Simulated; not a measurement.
ZrPbO3:

```xyz
5
Lattice="4.2089 0.0000 0.0000 0.0000 4.2089 0.0000 0.0000 0.0000 4.2089" Properties=species:S:1:pos:R:3 pbc="T T T"
Pb    2.1045    2.1045    2.1045
Zr    0.0000    0.0000    0.0000
O     0.0000    2.1045    0.0000
O     0.0000    0.0000    2.1045
O     2.1045    0.0000    0.0000
```

The cell is a database's computed one.

```yaml
Program: an electronic-structure code
Task: relaxation of cell and atoms
Functional: r2SCAN
Potentials_or_basis: built-in PAW
Cutoff: "500 eV (not typed: the program's choice for these potentials)"
k_mesh: 6 × 6 × 6
Occupations: fermi-dirac, width 0.05 eV
Spin: no spin polarisation
```

At the start: volume 14.91 Å³/atom.

Where does the relaxation end?

It ends after 5 steps and the volume is 14.39 Å³/atom (-3.5 %); space group Pm-3m (No. 221, to 0.05 Å).

The path:
| step | energy change (eV) | largest force (eV/Å) | volume (Å³) |
| --- | --- | --- | --- |
| 1 | 0.0000 | 0.0000 | 74.56 |
| 2 | -0.0350 | 0.0000 | 70.64 |
| 3 | -0.0478 | 0.0000 | 72.05 |
| 4 | -0.0479 | 0.0000 | 71.97 |
| 5 | -0.0468 | 0.0000 | 71.97 |

Final structure:
```xyz
5
Lattice="4.1596 0.0000 0.0000 0.0000 4.1596 0.0000 0.0000 0.0000 4.1596" Properties=species:S:1:pos:R:3 pbc="T T T"
Pb    2.0798    2.0798    2.0798
Zr    0.0000    0.0000    0.0000
O     0.0000    2.0798    0.0000
O     0.0000    0.0000    2.0798
O     2.0798    0.0000    0.0000
```

Caveat: the plane-wave basis is chosen anew once the cell has moved, so the energies of steps on either side of that aren't comparable; the PAW data sets come from PBE, with cores solved anew for the run's functional, which leaves a small shift of forces and pressure.

A run of the r2SCAN cell relaxation behind this (5 atoms in its input) took 24 s of wall time on one thread of Intel Xeon at 2.3 GHz, with a peak memory of 0.58 GiB. Command: `dft run input.yaml --threads 1 --pin off --max-ram 3584MiB --backend cpu --events-out ev --progress --plain --runs-dir out`. The host was shared, and the program was a development build.
